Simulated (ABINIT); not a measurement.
Write an ASE script for ABINIT 10.8.3 (patched build) that does the following.

```
Task                                            : single point
Functional                                      : PBE
Potentials or basis                             : JTH PAW PBE v2.0
Cutoff                                          : 680 eV
k mesh                                          : 8 × 8 × 7
Occupations                                     : fermi-dirac, width 0.05 eV
Spin                                            : no spin polarisation
Fine-grid cutoff                                : 1278.94 eV
Exchange and correlation inside the PAW spheres : full angular mesh (pawxcdev 0, this build's default; the released program takes 1)
```

The structure of YHSe lies in YHSe.xyz:

```xyz
3
Lattice="3.8409313358 0.0000000000 0.0000000000 -1.9204656679 3.3263441110 0.0000000000 0.0000000000 0.0000000000 3.9155495600" Properties=species:S:1:pos:R:3 pbc="T T T"
Y      0.0000000000      0.0000000000      0.0000000000
Se     1.9204656681      1.1087813702      1.9577747800
H     -0.0000000002      2.2175627408      0.0000000000
```

The cell comes from a database or a generator and needn't be the stable form of this composition.

These files were run (other wordings do the same):

run.py

```python
import json, os
import numpy as np
from ase.units import GPa
from ase.calculators.abinit import Abinit, AbinitProfile
from ase.io import read

atoms = read('YHSe.xyz')

profile = AbinitProfile(command='abinit', pp_paths=[os.path.abspath('pseudos')])
params = dict(
    pps='pawxml', xc='PBE',
    ecut=680.2847,
    pawecutdg=1278.9352,
    kptopt=1,
    ngkpt=[8, 8, 7],
    nshiftk=1,
    shiftk=[0.0, 0.0, 0.0],
    ixc=11,
    nband=13,
    occopt=3,
    tsmear=0.05,
    nstep=100,
    tolvrs=1e-09,
    prtwf=0,
    prtden=0,
)

atoms.calc = Abinit(profile=profile, directory='run', **params)
energy = atoms.get_potential_energy()
forces = atoms.get_forces()
stress = atoms.get_stress()
print(f'energy {energy:.6f} eV')
print('forces (eV/A)')
print(np.round(forces, 5))
print('stress (GPa, Voigt, tension positive)', np.round(stress / GPa, 4))
json.dump(dict(energy=energy, forces=forces.tolist(), stress=stress.tolist(), cell=atoms.cell.tolist(), frac=atoms.get_scaled_positions(wrap=False).tolist()), open('results.json', 'w'))
```

Potentials or basis: JTH PAW PBE v2.0.

Launch:

```sh
$ python run.py
```

It gave:

The pressure is 0.2 GPa, the band gap on the k mesh is 1.59 eV, indirect (least direct gap 1.99 eV) and the valence electrons inside the program's atomic spheres are Y 8.04; Se 4.03; H 0.46.

Caveat: an odd mesh through Γ misses points on the zone boundary, where band edges often lie.

It took 29 s on 1 thread of Arm Neoverse V2, on a shared host, peak memory 0.14 GiB.
